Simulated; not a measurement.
A 4-atom cell of KNaCl₂ (R-3m) from a materials database, relaxed with r2SCAN. Space group R-3m (No. 166), trigonal; conventional cell a = 4.187 Å, c = 20.833 Å, 26.35 Å³ an atom. Around K lie 6 Cl at 3.09 Å; around Na lie 6 Cl at 2.87 Å; around Cl lie 3 Na at 2.87 Å and 3 K at 3.09 Å.

The axes x, y and z are those of this cell:
```yaml
crystal:
  lattice:
    - [2.09329, 1.20856, 6.94438]
    - [-2.09329, 1.20856, 6.94438]
    - [0.00000, -2.41712, 6.94438]
  atoms:
    - { symbol: K, position: [0.50000, 0.50000, 0.50000] }
    - { symbol: Na, position: [0.00000, 0.00000, 0.00000] }
    - { symbol: Cl, position: [0.74072, 0.74072, 0.74072] }
    - { symbol: Cl, position: [0.25928, 0.25928, 0.25928] }
```

Unstrained: The PBE gap is direct at Γ: 5.100 eV. The r2SCAN gap is direct at Γ: 5.794 eV. With HSE06 the gap is 6.438 eV and direct, at Γ. Meshes: PBE 8×8×8, r2SCAN 8×8×8, HSE06 6×6×6. Strains are changes of length per length. After each strain the atoms were relaxed again with r2SCAN in this cell and within any symmetry left, so distortions that break it or need a larger cell weren't tested; points keep the names that they have in the unstrained zone. The values are computed, spin-unpolarised, and not measurements.

Task: Estimate what uniaxial -4.8 % along y, other directions held does to the gap.

Result: PBE: the gap goes from 5.100 to 5.206 eV (+0.106 eV). r2SCAN: the gap goes from 5.794 to 5.903 eV (+0.109 eV). HSE06: the gap goes from 6.438 to 6.552 eV (+0.114 eV). The r2SCAN energy rises by 7.6 meV an atom.

Task: Apply isotropic -2.06 % on every length. How far does the gap move, against the unstrained cell?

Result: PBE: the gap goes from 5.100 to 5.321 eV (+0.221 eV). r2SCAN: the gap goes from 5.794 to 6.023 eV (+0.229 eV). HSE06: the gap goes from 6.438 to 6.675 eV (+0.237 eV). The r2SCAN energy rises by 7.7 meV an atom.

Task: Estimate what uniaxial +4.13 % along x, other directions held does to the gap.

Result: PBE: the gap goes from 5.100 to 4.918 eV (-0.182 eV). r2SCAN: the gap goes from 5.794 to 5.607 eV (-0.187 eV). HSE06: the gap goes from 6.438 to 6.243 eV (-0.195 eV). The r2SCAN energy rises by 4.7 meV an atom.

Task: Apply biaxial +2.57 % in x and y, z held. How far does the gap move, against the unstrained cell?

Result: PBE: the gap goes from 5.100 to 4.893 eV (-0.207 eV). r2SCAN: the gap goes from 5.794 to 5.581 eV (-0.213 eV). HSE06: the gap goes from 6.438 to 6.217 eV (-0.221 eV). The r2SCAN energy rises by 5.1 meV an atom.

Wall times with 4 atoms in the input: PBE single point (5 runs), 2.4 to 5.7 s each; r2SCAN single point (5 runs), 6.5 to 15 s each; HSE06 single point (5 runs), 2 to 2.7 min each. They ran on 4 threads of Arm Neoverse V1. Launch command: `dft run input.yaml --threads 4 --pin off --max-ram 4608MiB --backend cpu --events-out ev --progress --plain --runs-dir out`. The times give a sense of scale, and aren't a controlled comparison. The hosts were shared, and the program was a development build.
